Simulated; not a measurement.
**From a trial cell to the properties of KTaO3 (perovskite structure)**

**What was measured.** A measured cell of cubic KTaO3 (space group Pm-3m) at 298 K, from the Crystallography Open Database (2000, doi:10.1107/S0108768100003906), has a = 3.988 Å and 12.69 Å³/atom.

Computed with an electronic-structure code (plane waves, PAW, 500 eV cutoff): r²SCAN, scalar-relativistic, no spin polarisation, Γ-centred 6×6×6 mesh, 0.05 eV Gaussian smearing; PAW files: the program's generated set soft_2.

The start was a prototype's sites filled with these elements; the Crystallography Open Database holds the compound in this structure. The ideal cubic cell shuts out tilts of the octahedra, which such structures often take.

Starting cell, 1 % over the database's volume:

```
K Ta O
1.0
     4.00155    0.00000    0.00000
     0.00000    4.00155    0.00000
     0.00000    0.00000    4.00155
K Ta O
1 1 3
Direct
  0.00000 0.00000 0.00000
  0.50000 0.50000 0.50000
  0.00000 0.50000 0.50000
  0.50000 0.50000 0.00000
  0.50000 0.00000 0.50000
```

The runs in order:

| run | level | k-mesh | kind | V (Å³/atom) | P (GPa) | E − E(final) (meV/atom) | gap on the mesh (eV) |
| --- | --- | --- | --- | --- | --- | --- | --- |
| 1 | PBE, 420 eV | 6×6×6 | fixed cell | 12.81 | 3.3 | – | 2.20 |
| 2 | PBE, 420 eV | 6×6×6 | fixed cell | 13.10 | -0.9 | – | 2.15 |
| 3 | PBE, 420 eV | 6×6×6 | fixed cell | 13.04 | 0.0 | – | 2.16 |
| 4 | r²SCAN | 6×6×6 | fixed cell | 13.04 | -5.1 | 5.3 | 2.56 |
| 5 | r²SCAN | 6×6×6 | fixed cell | 12.60 | 1.9 | 0.6 | 2.65 |
| 6 | r²SCAN | 6×6×6 | fixed cell | 12.71 | 0.0 | 0.0 | 2.63 |

Cell and atoms are those of this level's equilibrium.

The final structure (symmetry read at 0.01 Å). Symmetry: Pm-3m, No. 221, cubic system. The conventional cell has a = 3.990 Å, b = 3.990 Å, c = 3.990 Å, α = 90.00°, β = 90.00°, γ = 90.00°. K (site symmetry m-3m) has 12 O at 2.82 Å as nearest neighbours. Ta (site symmetry m-3m) is surrounded by 6 O at 2.00 Å. O (site symmetry 4/mmm) is surrounded by 2 Ta at 2.00 Å. (Neighbours are counted to 15 % beyond the shortest distance.)

```
atom  site  symmetry       x       y       z
   K    1a      m-3m  0.0000  0.0000  0.0000
  Ta    1b      m-3m  0.5000  0.5000  0.5000
   O    3c    4/mm.m  0.0000  0.5000  0.5000
```

At the final geometry the gap, band path included, is 2.63 eV. The equation of state gives B0 = 209 GPa and B0′ = 4.4. The elastic tensor is positive definite (smallest eigenvalue 108 GPa). Against the elements' standard states, run alike and uncorrected, the formation energy is -2.93 eV/atom. 

**Why it comes out so.**

Within 0.6 eV of the edges the projected states are 99 % O 2p at the top of the valence band and 94 % Ta 5d at the bottom of the conduction band. The lowest excitation takes an electron from O back to Ta, as in ionic insulators.

Bader charges against formal ones: K +0.84 (+1), Ta +3.04 (+5), O −1.29 (−2). The cations give up 65 % of the formal charge; Bader charges stay under formal ones because the anions' density reaches into the cations' basins, the more so the higher the formal charge and the softer the anion.

**Against experiment.** r²SCAN gives 3.990 Å and 12.71 Å³/atom, +0.1 % in volume (+0.0 % in length) from the database's cell. Agreement this close is partly luck: the calculation is for a static lattice, the crystal has zero-point motion and thermal expansion.

Semilocal functionals underestimate band gaps, commonly by a third or more. No spin–orbit coupling, a notable omission for heavy elements.

Wall times with 5 atoms in the input, where recorded: PBE single point (3 runs), 0.72 to 0.75 s each; r2SCAN single point (9 runs), 1.6 to 18 s each; r2SCAN elastic-constant run, 14 s. They ran on 4 threads of Arm Neoverse V1. Launch command: `dft run input.yaml --threads 4 --pin off --max-ram 7168MiB --backend cpu --events-out ev --progress --plain --runs-dir out`. This isn't a like-for-like benchmark. The hosts were shared, and the program was a development build.
